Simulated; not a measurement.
A run of the program:

File input.yaml:

```yaml
crystal:
  lattice:
    - [3.6801875022, 0.0, 0.0]
    - [-1.8400937511, 3.1871358676, 0.0]
    - [0.0, 0.0, 6.02366704]
  atoms:
    - { symbol: As, position: [0.3333333333, 0.6666666667, 0.25] }
    - { symbol: As, position: [0.6666666667, 0.3333333333, 0.75] }
    - { symbol: Ti, position: [0.0, 0.0, 0.0] }
    - { symbol: Ti, position: [0.0, 0.0, 0.5] }
hamiltonian:
  xc: { exchange: r2scan, correlation: r2scan, exx: { coeff: 0.5 } }
  pseudopotentials: { kind: paw }
kpoints:
  mp_grid: { grid: [5, 5, 3] }
scf:
  occupations: { method: fermi_dirac, width: 0.05 }
output:
  forces: true
  stress: true
  eigenvalues: true
  write_density: true
  write_potential: true
  elf: true
  volumetric_format: npy
```

Potentials or basis: built-in PAW.

Launch:

```sh
$ dft run input.yaml --threads 2 --pin off --max-ram 5632MiB --backend cpu --events-out ev --progress --plain --runs-dir out
```

Hardware: 2 threads of Arm Neoverse V1, on a shared host.

Task: Estimate the wall time of this run.

Result: Wall time 2.2 min on 2 threads of Arm Neoverse V1, with other jobs on the host, peak memory 1.6 GiB. Counts: scf iterations 80, plane waves 1785, k points 10, bands 33.
